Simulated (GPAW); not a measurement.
Runs of GPAW 26.7.0 on HfPbO3. Symmetry: Pm-3m, No. 221, cubic system. The conventional cell has a = 4.155 Å, b = 4.155 Å, c = 4.155 Å, α = 90.00°, β = 90.00°, γ = 90.00°. Around Pb (site symmetry m-3m) lie 12 O at 2.94 Å. Hf (site symmetry m-3m) is surrounded by 6 O at 2.08 Å. O (site symmetry 4/mmm) has 2 Hf at 2.08 Å as nearest neighbours. The cell comes from a database or a generator and needn't be the stable form of this composition.

```csv
task,level,potentials or basis,k mesh,band path,band points,pressure (GPa),V0 of scaled cells (Å³/atom),B0 (GPa)
band structure,PBEsol,"PAW data sets generated in the run's folder for this functional, pw",5 × 5 × 5,"GXMGRX,MR",80,-4.0,-,-
equation of state,LDA,"the program's PAW data sets (release 1.2.1) made for this functional, pw",5 × 5 × 5,-,-,-,(a),193
single point,PBEsol,"PAW data sets generated in the run's folder for this functional, pw",7 × 7 × 7,-,-,-4.0,-,-
equation of state,PBEsol,"PAW data sets generated in the run's folder for this functional, pw",7 × 7 × 7,-,-,-,(b),180
band structure,LDA,"the program's PAW data sets (release 1.2.1) made for this functional, pw",5 × 5 × 5,"GXMGRX,MR",80,-9.1,-,-
```

Alike in all rows: no spin polarisation; cell as given; cutoff (eV) 800; smearing fermi-dirac 0.05 eV.

Fill in the values left out.

(a) 13.62; (b) 14.02.

Wall-clock times with 5 atoms in the input: PBEsol single point, 64 s; LDA equation of state, 3.2 min; LDA band structure, 3.4 min; PBEsol band structure, 3.6 min; PBEsol equation of state, 6.4 min. They ran on one thread of Arm Neoverse V1. The times give a sense of scale, and aren't a controlled comparison. The hosts were shared with other jobs.
